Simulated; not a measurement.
# SnP: straining the crystal, a shear that moves c along a

The task here is to estimate one member of a computed series from the others.

Program: an electronic-structure code. Level of theory: DFT PBE, scalar-relativistic, plane waves, PAW. These are calculated values, not measurements.

2 further runs of the same task are left out: 2 set aside as unsound or not needed.

**The structure to begin with**

Symmetry: I4mm, No. 107, tetragonal system. The conventional cell has a = 3.866 Å, b = 3.866 Å, c = 6.104 Å, α = 90.00°, β = 90.00°, γ = 90.00°. Sn (site symmetry 4mm) has 5 P at 2.64 to 2.77 Å as nearest neighbours. P (site symmetry 4mm) is surrounded by 5 Sn at 2.64 to 2.77 Å.

As a file:

```cif
data_structure
_symmetry_space_group_name_H-M 'P 1'
_symmetry_Int_Tables_number 1
_cell_length_a 3.8658
_cell_length_b 3.8658
_cell_length_c 6.1044
_cell_angle_alpha 90.000
_cell_angle_beta 90.000
_cell_angle_gamma 90.000
_cell_volume 91.23
loop_
_atom_site_label
_atom_site_type_symbol
_atom_site_fract_x
_atom_site_fract_y
_atom_site_fract_z
_atom_site_occupancy
Sn1 Sn 0.50000 0.50000 0.49817 1
Sn2 Sn 0.00000 0.00000 0.99817 1
P1 P 0.00000 0.00000 0.42983 1
P2 P 0.50000 0.50000 0.92983 1
```

The unstrained cell comes from an earlier run at this level (4 atoms, E(σ→0) -13559.8766 eV, gap none (metal)).

The first run:

The input, input.yaml:

```yaml
crystal:
  lattice:
    - [3.8657891399, 0.0, 0.0]
    - [0.0, 3.8657891399, 0.0]
    - [0.122088591, 0.0, 6.1044295488]
  atoms:
    - { symbol: Sn, position: [0.5, 0.5, 0.4981662284] }
    - { symbol: Sn, position: [0.0, 0.0, 0.9981662284] }
    - { symbol: P, position: [0.0, 0.0, 0.4298337716] }
    - { symbol: P, position: [0.5, 0.5, 0.9298337716] }
basis:
  ecutwfc: 420
kpoints:
  mp_grid: { grid: [12, 12, 8] }
hamiltonian:
  xc: pbe
scf:
  occupations: { method: gaussian, width: 0.1 }
output:
  forces: true
  stress: true
  eigenvalues: true
relax:
  adjacent_minimum: "off"
  f_tol: 0.008
  max_steps: 40
```

Steps of the session up to this table: The cell strained by +2.0 %; The cell strained by +4.0 %; At +6.0 %.

One table of the session follows, with a row left open; its other results are not shown here.

Lengths are those of the vectors of the cell that was run; stresses in GPa:

```
strain (%)  ΔE (meV/atom)
      +0.0            0.0
      +2.0              ?
      +4.0            3.0
      +6.0            6.6
```

**Question.** Estimate the row for strain (%) = +2.0.

Worked estimate for «ΔE (meV/atom)». A straight line through the neighbours (0.0, 0.0) and (4.0, 3.0) gives 0.0 + (3.0 − 0.0) × (2.0 − 0.0) / (4.0 − 0.0) = 1.5; a parabola fitted to 3 rows on both sides gives 0.8.

The run gave: ΔE (meV/atom): 0.8. In «ΔE (meV/atom)» the line misses by +0.7 and the parabola by 0.0.

ΔE is over the unstrained cell. Stress in GPa, positive in compression, on the Cartesian axes of the input. 

To keep in mind: Warnings in the runs' records: stress scf threshold loose.

Wall time of the runs: PBE single point (4 atoms), 22 s on one thread (processor not recorded); PBE cell relaxation (2 atoms), 1.9 min on one thread of Arm Neoverse V2; PBE relaxation (3 runs, 4 atoms), 2.6 to 2.7 min each on one thread (processor not recorded). Each time covers all that its run computed. Some hosts were shared, so the times are rough. The program was a development build.
